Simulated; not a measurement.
## In$_{2}$SbAs: computed properties

All numbers below come from DFT PBE, scalar-relativistic, plane waves, PAW.

Plane waves to 420 eV, a k mesh through Γ of 12×10×10 on the computed 4-atom cell and Gaussian smearing (0.10 eV); no spin polarisation.

The structure is relaxed at this level of theory with its symmetry kept, and needn't be the ground state of this composition.

Space group Amm2 (No. 38), orthorhombic, a = 3.802 Å, b = 9.907 Å, c = 6.244 Å. Around In lie 2 As at 2.97 Å, 2 Sb at 3.19–3.28 Å, 3 In at 3.41–3.58 Å, 2 In at 3.80 Å and 1 Sb at 3.93 Å; Sb has 2 As at 2.82 Å and 4 In at 3.19–3.28 Å; As is surrounded by 2 Sb at 2.82 Å and 4 In at 2.97 Å.

| Item | Value |
| --- | --- |
| Volume per atom | 29.40 Å³ |
| Formation energy from the elements' standard states (uncorrected) | +0.110 eV/atom |
| Kohn–Sham band gap | none (metal) |
| Density of states at the Fermi level | 2.1 states/eV per cell |
| Orbital (Löwdin) character within 0.5 eV of the Fermi level | In 5p 35 %, Sb 5p 26 %, As 4p 17 %, In 5s 12 % |
| Bader charge by site (e) | In (2 in the cell) 0.31, Sb (1 in the cell) -0.03, As (1 in the cell) -0.59 |

Spin-orbit coupling is left out, which matters for the bands of heavy elements.

Another cell of In2SbAs relaxed alike, in R3m, lies 271 meV/atom lower, so this cell isn't the stable form at this level.

The cell was found from a structure generator's guess, not taken from experiment. Löwdin shares on free-atom orbitals overweight diffuse shells.

Wall times with 4 atoms in the input, where recorded: PBE single point, 4.6 min; PBE cell relaxation (2 runs), 8.2 to 10 min each. They ran on one thread of Intel Xeon at 2.7 GHz. Launch command: `dft run input.yaml --threads 1 --pin off --max-ram 2560MiB --backend cpu --events-out ev --progress --plain --runs-dir out`. This isn't a like-for-like benchmark. The hosts were shared, and the program was a development build.
